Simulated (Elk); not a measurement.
Runs of Elk 11.2.3 (patched build) on TiW. It takes space group Cmmm (No. 65, orthorhombic). Conventional cell: a = 3.187 Å, b = 4.509 Å, c = 4.468 Å, α = 90.00°, β = 90.00°, γ = 90.00°. Around W (site symmetry mmm) lie 4 Ti at 2.74 Å and 4 W at 2.76 Å. Around Ti (site symmetry mmm) lie 4 W at 2.74 Å and 4 Ti at 2.76 Å. The cell comes from a database or a generator and needn't be the stable form of this composition.

```tsv
task	level	potentials or basis	spin	cell	k mesh	band path	tasks	muffin-tin radii	gmaxvr	nempty	rgkmax	gap on the mesh (eV)	V0 of scaled cells (Å³/atom)	B0 (GPa)
single point	PBEsol	APW+lo converged	off	atoms moved at random, drawn with an rms of 0.05 Å	10 × 10 × 6	-	[0]	Ti 2.09, W 2.44 bohr	20	8	10	none	-	-
equation of state	PBEsol	APW+lo converged	off	as given	10 × 10 × 6	-	-	Ti 2.09, W 2.44 bohr	20	8	10	-	15.64	209
single point	PBEsol	APW+lo converged	off	as given	10 × 10 × 6	-	[0, 33, 43, 53]	Ti 2.09, W 2.44 bohr	20	8	10	none	-	-
equation of state	LDA	APW+lo converged	off	as given	10 × 10 × 6	-	-	Ti 2.09, W 2.44 bohr	20	8	10	-	(a)	219
```

Alike in all rows: smearing fermi-dirac 0.05 eV.

Question: Fill in the values left out.

Answer: (a) 15.23.

Caveats: the cell was scaled at fixed shape and fractional positions, which overstates the stiffness of a crystal with free parameters, most of all of layers and chains (some runs).

A k mesh can miss the band edges, and the runs leave out spin-orbit coupling on W.

A gap of «none» marks a metal or a gap under the smearing width.

Wall-clock times with 2 atoms in the input: PBEsol single point (3 runs), 10 to 60 min each on 2 threads of AMD EPYC (Zen 3); LDA equation of state, 87 min on 2 threads of Intel Xeon at 2.5 GHz (Skylake/Cascade Lake). Launch command: `OMP_NUM_THREADS=2 elk`. Each time covers all that its run computed. The hosts were shared, so the times are rough.
